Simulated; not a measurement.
# ZrIr: what relativity and spin–orbit coupling change

```
CELL_PARAMETERS angstrom
3.31800 0.00000 0.00000
0.00000 3.31800 0.00000
0.00000 0.00000 3.31800
ATOMIC_POSITIONS crystal
Zr 0.50000 0.50000 0.50000
Ir 0.00000 0.00000 0.00000
```

Atom numbers follow the list: Zr1, Ir2.

The cell is COD entry 1523583, as deposited and not checked against the literature; nothing was relaxed.

Spin polarisation is left out, and whether a magnetic state lies lower isn't shown here.

One fixed cell is solved with PBE by LAPW (all electrons) under different relativistic treatments. Pressure is positive in compression.

Numerical set-up: a Γ-centred 12×12×12 k mesh, Fermi–Dirac smearing of 0.03 eV, basis error target 0.5 meV/atom, no spin polarisation.

```tsv
setting	P (GPa)
scalar-relativistic	-2.28
non-relativistic	8.43
with spin–orbit coupling	-2.00
scalar-relativistic, inner shells corrected to Dirac	-2.23
```

Time and hardware: 4 timed runs behind this (inputs of 2 atoms) took 26 s to 5.4 min of wall time each, on one thread (processor not recorded). The program was a development build.
